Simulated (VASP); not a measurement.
Input of a VASP 6.6.1 run:

File INCAR:

```
SYSTEM = SiRh
PREC     = Accurate       ! precision mode
ENCUT    = 600            ! plane-wave cutoff, eV
EDIFF    = 1E-7           ! SCF threshold, eV
ISMEAR   = 1              ! smearing method
SIGMA    = 0.1            ! smearing width, eV
LREAL    = .FALSE.        ! projectors in reciprocal space
LASPH    = .TRUE.         ! aspherical terms in the spheres
NELM     = 80             ! most SCF steps
ALGO     = Normal         ! electronic algorithm
ISIF     = 3              ! what is computed and relaxed
LWAVE    = .FALSE.        ! write WAVECAR
LCHARG   = .FALSE.        ! write CHGCAR
GGA      = PS             ! functional
IBRION   = 2              ! ionic algorithm
NSW      = 90             ! ionic steps
EDIFFG   = -0.005         ! ionic threshold
KPAR     = 4
```

The input KPOINTS:

```
regular mesh
0
G
  8 8 8
  0 0 0
```

Contents of POSCAR:

```
SiRh                                    
1.0
    4.6731303331      0.0000000000      0.0000000000
   -0.0000000000      4.6731303331     -0.0000000000
   -0.0000000000      0.0000000000      4.6731303331
  Si              Rh            
     4     4
Direct
     0.1576995463481842    0.3423004536518157    0.6576995463481842
     0.3423004536518157    0.6576995463481842    0.1576995463481842
     0.6576995463481842    0.1576995463481842    0.3423004536518157
     0.8423004536518158    0.8423004536518158    0.8423004536518158
     0.8471510288558144    0.6528489711441856    0.3471510288558145
     0.6528489711441856    0.3471510288558145    0.8471510288558144
     0.3471510288558145    0.8471510288558144    0.6528489711441856
     0.1528489711441856    0.1528489711441856    0.1528489711441856
```

Potentials or basis: VASP PAW PBE potentials, release 64 (Si, Rh_pv).

Run with:

```bash
$ cat potpaw_PBE.64/Si/POTCAR potpaw_PBE.64/Rh_pv/POTCAR > POTCAR
$ mpirun -np 4 vasp_std > vasp.out
```

(1) Predict the band gap on the k mesh.

Results:

(1) none (metal or under the smearing width).

Cost: the PBEsol cell relaxation behind this (8 atoms in its input) took 76 s of wall time on 4 MPI ranks of AMD EPYC 9R45 (Zen 5). The host was shared, so the time is rough.
